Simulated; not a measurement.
Below is a relaxed structure of BeS. The cell was found from a structure generator's guess, not taken from experiment.

Method: DFT PBE, scalar-relativistic, plane waves, PAW. Cutoff 420 eV, Γ-centred mesh, Gaussian smearing, no spin polarisation.

```
Be S
1.0
     0.00000    2.31469    2.31469
     2.31469    0.00000    2.31469
     2.31469    2.31469    0.00000
Be S
1 1
Direct
  0.00000 0.00000 0.00000
  0.50000 0.50000 0.50000
```

Energies over the elements count from the elements' standard structures at the same level, with no fitted energy shifts.

**Question.** What space group does it have?

**Answer.** Fm-3m (No. 225), the rock salt type. Conventional cell: a = 4.629 Å. Around Be lie 6 S at 2.31 Å; around S lie 6 Be at 2.31 Å.

**Question.** What is its formation energy per atom?

**Answer.** −0.508 eV/atom.

**Question.** Is it a metal?

**Answer.** No, the gap on the 10×10×10 mesh is 1.03 eV.

**Question.** From what recipe could a structure generator have reached it?

**Answer.** One such recipe: species swapped into a database cell of TePb (Fm-3m, No. 225). Other recipes can lead to the same cell.

The last run used a 10×10×10 mesh for its 2-atom cell and Gaussian smearing of 0.02 eV. Kohn–Sham gaps at this level usually fall short of measured ones. The reference form of S is held partly by dispersion forces, which this level lacks. Symmetry constrained the relaxation, so the result can be a saddle point. Another cell of BeS relaxed alike, in F-43m (a cell as deposited in COD), lies 0.56 eV/atom lower, so this cell isn't the stable form at this level.

Wall times with 2 atoms in the input, where recorded: PBE single point, 0.59 s; PBE cell relaxation (3 runs), 2.4 to 3.4 s each. They ran on one thread of Intel Xeon Platinum 8488C (Sapphire Rapids). Launch command: `dft run input.yaml --threads 1 --pin off --max-ram 2560MiB --backend cpu --events-out ev --progress --plain --runs-dir out`. The times give a sense of scale, and aren't a controlled comparison. The hosts were shared, so the times are rough. The program was a development build.
